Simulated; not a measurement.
**Field gradients along an isostructural series (Pnma)**

The numbers come from a DFT calculation (PBE, plane waves and PAW, scalar-relativistic, 420 eV cutoff). The cells come from the COD and the Materials Project (computed, not necessarily observed phases), with the atoms as given or relaxed (PBE, cell held). Forces reach 0.2 eV/Å in them. Spin–orbit coupling is left out, which moves gradients at and beside heavy atoms (Ta) by some per cent and at some sites by far more. All compounds take space group Pnma with the same Wyckoff sites and nearly the same cell shape, and differ in the element M (V, Ta, Nb). Sites are named by their Wyckoff letter. V_zz in 10²¹ V/m².

```csv
M,compound,source,cell edges (Å),first shell of Rb on c,Rb on c: V_zz (η),Rb on d: V_zz (η),M on c: V_zz (η)
V,Rb3VS4,"COD, relaxed","9.396, 10.889, 9.364","9 S at 3.26–4.19 Å; also 6 Rb at 3.83–4.60 Å, 2 V at 4.06–4.13 Å",?,?,?
Ta,Rb3TaS4,MP,"9.648, 11.128, 9.740","7 S at 3.29–3.91 Å; also 2 Rb at 3.93 Å, 2 S at 4.46 Å",3.61 (0.66),2.99 (0.54),-3.25 (0.81)
Nb,Rb3NbS4,"MP, relaxed","9.653, 11.134, 9.778",7 S at 3.29–3.90 Å; also 2 Rb at 3.95 Å,3.44 (0.71),2.93 (0.54),-1.36 (0.92)
```

(1) Estimate the values withheld for Rb3VS4.

Results:

(1) Rb on c: 4.39 (0.41); Rb on d: 2.81 (0.55); V on c: -0.65 (0.35).

Timing: 3 timed runs behind this (inputs of 32 atoms) took 2.9 to 5.7 min of wall time each, on one thread of Arm Neoverse V1. Launch command: `dft run input.yaml --threads 1 --pin off --max-ram 3072MiB --backend cpu --events-out ev --progress --plain --runs-dir out`. The hosts were shared, so the times are rough. The program was a development build.
